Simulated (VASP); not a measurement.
# KCoF3: single point with PBE+U

KCoF3:

```
CELL_PARAMETERS angstrom
4.07100 0.00000 0.00000
0.00000 4.07100 0.00000
0.00000 0.00000 4.07100
ATOMIC_POSITIONS crystal
K 0.00000 0.00000 0.00000
F 0.00000 0.50000 0.50000
F 0.50000 0.00000 0.50000
F 0.50000 0.50000 0.00000
Co 0.50000 0.50000 0.50000
```

```yaml
Program: VASP 6.6.1
Task: single point
Functional: PBE
Potentials_or_basis: VASP PAW PBE potentials, release 64 (K_sv, F, Co)
Cutoff: 520 eV
k_mesh: 5 × 5 × 5
Occupations: fermi-dirac, width 0.05 eV
Spin: collinear spin, typed start
Starting_moments: "[0.0, 0.0, 0.0, 0.0, 3.0] μB"
Hubbard_terms: Co d U = 3.0 eV
```

```yaml
Pressure: 1.8 GPa
Band_gap_on_the_k_mesh: none (metal or under the smearing width)
Net_moment: 3.00 μB per cell
Site_moments: K -0.00; F +0.07; Co +2.77 μB
Valence_electrons_inside_the_program's_atomic_spheres: K 7.57; F 6.10; Co 7.71
```

Levels at points of the mesh, in eV from the Fermi level:
Spin up:
| k point | band 18 | band 19 | band 20 | band 21 | band 22 | band 23 | band 24 | band 25 |
| --- | --- | --- | --- | --- | --- | --- | --- | --- |
| (0.00, 0.00, 0.00) | -3.70 | -3.58 | -3.58 | -3.58 | 3.13 | 6.93 | 6.93 | 9.04 |
Spin down:
| k point | band 17 | band 18 | band 19 | band 20 | band 21 | band 22 |
| --- | --- | --- | --- | --- | --- | --- |
| (0.00, 0.00, 0.00) | -0.59 | -0.59 | -0.59 | 2.52 | 2.52 | 3.42 |

Eigenvalues of the final occupation matrices:
| site | spin | trace | eigenvalues |
| --- | --- | --- | --- |
| site 5 d | 1 | 4.94 | 0.97 0.97 0.97 1.02 1.02 |
| site 5 d | 2 | 2.20 | 0.10 0.10 0.66 0.66 0.66 |

Run time: 20 s on 1 thread of Intel(R) Xeon(R) 6975P-C (Granite Rapids) (shared host), peak memory 0.2 GiB.

Caveat: a cell with one magnetic atom can't hold antiferromagnetic order, which such compounds often take. The state reached can hang on the start; a lower one may exist.
